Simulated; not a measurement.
Crystal: Bi.

```xyz
1
Lattice="-1.9814 1.9814 1.9814 1.9814 -1.9814 1.9814 1.9814 1.9814 -1.9814" Properties=species:S:1:pos:R:3 pbc="T T T"
Bi    0.0000    0.0000    0.0000
```

This isn't the form of Bi at room conditions, which is rhombohedral.

Base run:

- Program: an electronic-structure code
- Functional: PBEsol
- Potentials or basis: all-electron LAPW, scalar-relativistic
- Cutoff: 159 eV (chosen from the basis error)
- Basis error allowed: 0.001 eV/atom
- k mesh: 9 × 9 × 9
- Occupations: fermi-dirac, width 0.05 eV
- Spin: no spin polarisation

Its results: pressure -2.0 GPa.

**Question.** The run is repeated on the same cell with these changes: functional from PBEsol to r2SCAN. What comes out?

**Answer.** Pressure 0.1 GPa.

Time and hardware: of two timed runs behind this, the shorter took 13 s of wall time and the longer 16 s, on one thread of Intel Xeon at 2.5 GHz (Skylake/Cascade Lake). The hosts were shared with other jobs. The program was a development build.
